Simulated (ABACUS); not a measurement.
NbRu3:

```
CELL_PARAMETERS angstrom
3.88511 0.00000 0.00000
0.00000 3.88511 0.00000
0.00000 0.00000 3.88511
ATOMIC_POSITIONS crystal
Ru 0.50000 0.00000 0.50000
Ru 0.50000 0.50000 0.00000
Ru 0.00000 0.50000 0.50000
Nb 0.00000 0.00000 0.00000
```

The cell comes from a database or a generator and needn't be the stable form of this composition.

| Quantity | Value |
| --- | --- |
| Program | ABACUS 3.10.1 |
| Task | single point |
| Functional | PBE |
| Potentials or basis | PseudoDojo NC SR 0.4.1 PBE standard |
| Cutoff | 1143 eV |
| Density cutoff | 4572 eV |
| Basis | plane waves |
| k mesh | 7 × 7 × 7 |
| Occupations | fermi-dirac, width 0.05 eV |
| Spin | no spin polarisation |

On this cell: pressure 2.2 GPa; largest force zero by symmetry; band gap on the k mesh none (metal or under the smearing width).

The same run follows on a disturbed copy (atoms moved at random, drawn with an rms of 0.05 Å):

```
Ru Nb
1.0
     3.88511    0.00000    0.00000
     0.00000    3.88511    0.00000
     0.00000    0.00000    3.88511
Ru Nb
3 1
Direct
  0.49800 0.99924 0.49832
  0.50526 0.50750 0.98944
  0.99409 0.49749 0.48951
  0.00130 0.97752 0.99696
```

**Question.** What does the disturbed cell give?

**Answer.** The energy (extrapolated to zero smearing) moves by +13.5 meV/atom; pressure 3.0 GPa; largest force 0.785 eV/Å; band gap on the k mesh none (metal or under the smearing width).

Forces on the atoms (eV/Å):
```
Ru   0.021  0.138 -0.204
Ru  -0.277 -0.662  0.133
Ru   0.232 -0.255  0.162
Nb   0.024  0.779 -0.091
```

Stress tensor (GPa, compression positive):
```
 2.97  0.21 -0.02
 0.21  2.95 -0.33
-0.02 -0.33  2.97
```

Time and hardware: of two timed runs behind this (PBE single point; inputs of 4 atoms), the shorter took 13 s of wall time and the longer 2 min, on 4 MPI ranks of Intel Xeon 6975P-C (Granite Rapids). Launch command: `OMP_NUM_THREADS=1 mpirun -np 4 abacus > log`. The hosts were shared, so the times are rough.
